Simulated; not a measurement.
## TaRu (P4/mmm), symmetry broken, then relaxed

Method: DFT PBEsol, scalar-relativistic, plane waves, PAW. Cutoff 420 eV, Γ-centred 12×10×6 k-points, Gaussian smearing of 0.15 eV. Spin–orbit coupling is left out, which can shift energies with elements as heavy as these. No spin polarisation. Energies are free energies at this smearing, counted from the undisturbed cell; pressure is positive in compression.

The starting cell (relaxed at this level; it needn't be the usual structure):

```
Ta Ru
1.0
    -3.02346    0.00000    0.00000
     0.00000    0.00000   -3.38723
     0.00000   -6.04691    0.00000
Ta Ru
2 2
Cartesian
  -1.5117 -1.5117 -1.6936
  -1.5117 -4.5352 -1.6936
  0.0000 -3.0235 0.0000
  0.0000 0.0000 0.0000
```

The atoms are displaced (Å, in the unstrained cell):

```tsv
atom	ux	uy	uz
Ta1	-0.041	-0.029	-0.006
Ta2	-0.041	-0.029	-0.006
Ru3	0.041	0.029	0.006
Ru4	0.041	0.029	0.006
```

Cell and atoms are then relaxed.

Problem. Does the relaxation return to the undisturbed structure?

Solution. Yes (up to a choice of domain or origin): same space group and volume, and an energy -0.1 meV/atom from it. The disturbance itself cost 14.5 meV/atom. The final space group reads P4/mmm (tolerance 0.05 Å) and the volume changes by 0.07 %.

Final structure:

```xyz
4
Lattice="-3.0276 0.0000 0.0000 0.0000 0.0000 -3.3805 0.0001 -6.0552 0.0000" Properties=species:S:1:pos:R:3 pbc="T T T"
Ta   -1.5138   -1.5138   -1.6902
Ta   -1.5138   -4.5413   -1.6902
Ru   -3.0276   -3.0275   -3.3804
Ru   -3.0275   -6.0551   -3.3804
```

The relaxation, step by step (energy from the first step; small jumps at an unchanged geometry come where the plane waves are selected anew for the new cell):

```csv
step,ΔE (meV/atom),largest force component (eV/Å),pressure (GPa)
1,0.0,0.468,1.01
2,-14.0,0.018,-0.26
3,-14.3,0.008,0.63
4,-14.5,0.001,-0.45
5,-14.6,0.000,-0.01
6,-14.6,0.000,-0.01
```

Frames along the relaxation (Å, eV/Å):

```xyz
4
Lattice="-3.023 0.000 0.000 0.000 0.000 -3.387 0.000 -6.047 0.000" Properties=species:S:1:pos:R:3:forces:R:3 pbc="T T T" step=1
Ta   -1.552   -1.540   -1.699    0.468    0.337    0.056
Ta   -1.552   -4.564   -1.699    0.468    0.337    0.056
Ru   -2.983   -2.995    0.006   -0.468   -0.337   -0.056
Ru   -2.983   -6.018    0.006   -0.468   -0.337   -0.056
4
Lattice="-3.030 0.015 0.003 0.003 0.002 -3.370 0.030 -6.073 0.004" Properties=species:S:1:pos:R:3:forces:R:3 pbc="T T T" step=2
Ta   -1.506   -1.509   -1.684    0.004   -0.004    0.018
Ta   -1.491   -4.546   -1.683    0.004   -0.004    0.018
Ru   -3.015   -3.022    0.006   -0.003    0.004   -0.018
Ru   -3.000   -6.059    0.008   -0.003    0.004   -0.018
4
Lattice="-3.024 0.002 0.001 0.001 0.001 -3.389 0.005 -6.035 0.001" Properties=species:S:1:pos:R:3:forces:R:3 pbc="T T T" step=3
Ta   -1.510   -1.507   -1.694   -0.008   -0.006    0.004
Ta   -1.507   -4.524   -1.694   -0.008   -0.006    0.004
Ru   -3.022   -3.015    0.002    0.008    0.006   -0.004
Ru   -3.020   -6.033    0.002    0.008    0.006   -0.004
4
Lattice="-3.028 0.000 0.000 0.000 0.000 -3.385 0.000 -6.056 0.000" Properties=species:S:1:pos:R:3:forces:R:3 pbc="T T T" step=4
Ta   -1.514   -1.514   -1.693    0.000    0.000    0.001
Ta   -1.514   -4.542   -1.693    0.000    0.000    0.001
Ru   -3.028   -3.028    0.000    0.000    0.000   -0.001
Ru   -3.028   -6.055    0.000    0.000    0.000   -0.001
4
Lattice="-3.028 0.000 0.000 0.000 0.000 -3.380 0.000 -6.055 0.000" Properties=species:S:1:pos:R:3:forces:R:3 pbc="T T T" step=5
Ta   -1.514   -1.514   -1.690    0.000    0.000    0.000
Ta   -1.514   -4.541   -1.690    0.000    0.000    0.000
Ru   -3.028   -3.028    0.000    0.000    0.000    0.000
Ru   -3.028   -6.055    0.000    0.000    0.000    0.000
4
Lattice="-3.028 0.000 0.000 0.000 0.000 -3.380 0.000 -6.055 0.000" Properties=species:S:1:pos:R:3:forces:R:3 pbc="T T T" step=6
Ta   -1.514   -1.514   -1.690    0.000    0.000    0.000
Ta   -1.514   -4.541   -1.690    0.000    0.000    0.000
Ru   -3.028   -3.028    0.000    0.000    0.000    0.000
Ru   -3.028   -6.055    0.000    0.000    0.000    0.000
```

Cost: 3 runs of about 4 core-minutes in all, on Intel Xeon 6975P-C (Granite Rapids) (shared hosts).